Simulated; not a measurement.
**SbPd under changes of volume**

One of the cells (20.104 Å³/atom); the others are scaled copies at fixed shape and fractional positions:

```xyz
4
Lattice="4.0753 0.0000 0.0000 -2.0377 3.5293 0.0000 0.0000 0.0000 5.5910" Properties=species:S:1:pos:R:3 pbc="T T T"
Sb    2.0377    1.1764    4.1932
Sb    0.0000    2.3529    1.3978
Pd    0.0000    0.0000    2.7955
Pd    0.0000    0.0000    0.0000
```

| Property | Result |
| --- | --- |
| Program | unnamed code |
| Functional | PBEsol |
| Potentials or basis | all-electron LAPW, scalar-relativistic |
| Cutoff | 269 eV (chosen from the basis error) |
| Basis error allowed | 0.001 eV/atom |
| k mesh | 8 × 8 × 5 |
| Occupations | fermi-dirac, width 0.05 eV |
| Spin | no spin polarisation |

```tsv
volume (Å³/atom)	energy over the lowest point (meV/atom)	pressure (GPa)
18.898	34.82	9.3
19.300	15.85	6.0
19.702	?	?
20.104	0.00	0.5
20.506	1.67	-1.8
20.908	8.88	-3.9
21.310	21.00	-5.7
```

Question: What does the run at 19.702 Å³/atom give?

Answer: Energy over the lowest point 4.50 meV/atom; pressure 3.1 GPa.

Worked out: A Birch-Murnaghan fit of order 3 (a polynomial in V^(-2/3)) to the other rows has its minimum at 20.19 Å³/atom with B0 = V·E''(V) = 120 GPa and B' = 4.4 at fixed shape and positions, which overstates the stiffness. It gives 4.50 meV/atom at 19.702 Å³/atom, against the run's 4.50, and -dE/dV = 3.1 GPa, against 3.1.

Energies are extrapolated to zero smearing.

Timing: 7 timed runs behind this (PBEsol single point; inputs of 4 atoms) took 18 s of wall time each, on 2 threads of Arm Neoverse V2. Launch command: `dft run input.yaml --threads 2 --pin off --max-ram 8192MiB --backend cpu --events-out ev --progress --plain --runs-dir out`. The hosts were shared, so the times are rough. The program was a development build.
